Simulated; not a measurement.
The system is LaP2Ru2.

```
La Ru P
1.0
    -2.01271    2.01271    5.47562
     2.01271   -2.01271    5.47562
     2.01271    2.01271   -5.47562
La Ru P
1 2 2
Direct
  0.00000 0.00000 0.00000
  0.25000 0.75000 0.50000
  0.75000 0.25000 0.50000
  0.35491 0.35491 0.00000
  0.64509 0.64509 0.00000
```

The cell is a database's computed one.

| Item | Value |
| --- | --- |
| Program | unnamed code |
| Task | relaxation of cell and atoms |
| Functional | r2SCAN |
| Potentials or basis | built-in PAW |
| Cutoff | 500 eV (not typed: the program's choice for these potentials) |
| k mesh | 9 × 9 × 9 |
| Occupations | fermi-dirac, width 0.05 eV |
| Spin | no spin polarisation |
| Hubbard terms | La f U = 6 eV, Ru d U = 6 eV |

At the start: volume 17.75 Å³/atom.

Problem. Where does the relaxation end?

Solution. It ends after 5 steps and the volume is 17.86 Å³/atom (+0.7 %); space group I4/mmm (No. 139, to 0.05 Å).

The path:
| step | energy change (eV) | largest force (eV/Å) | volume (Å³) |
| --- | --- | --- | --- |
| 1 | 0.0000 | 0.5448 | 88.73 |
| 2 | -0.0065 | 0.2451 | 90.61 |
| 3 | -0.0221 | 0.0251 | 89.17 |
| 4 | -0.0222 | 0.0036 | 89.32 |
| 5 | -0.0224 | 0.0037 | 89.32 |

Final structure:
```
La Ru P
1.0
    -2.02355    2.02355    5.45342
     2.02355   -2.02355    5.45342
     2.02355    2.02355   -5.45342
La Ru P
1 2 2
Direct
  0.00000 0.00000 0.00000
  0.25000 0.75000 0.50000
  0.75000 0.25000 0.50000
  0.35185 0.35185 0.00000
  0.64815 0.64815 0.00000
```

Caveat: the magnetic or orbital state may not be the lowest; the plane-wave basis is chosen anew once the cell has moved, so the energies of steps on either side of that aren't comparable; U without spin polarisation on a metal has little footing; the PAW data sets come from PBE, with cores solved anew for the run's functional, which leaves a small shift of forces and pressure; the U is typed as a test and isn't derived for this compound.

The r2SCAN+U cell relaxation behind this (5 atoms in its input) took 93 s (wall time) on 2 threads of Arm Neoverse V1, with a peak memory of 0.98 GiB. Launch command: `dft run input.yaml --threads 2 --pin off --max-ram 5632MiB --backend cpu --events-out ev --progress --plain --runs-dir out`. The host was shared, and the program was a development build.
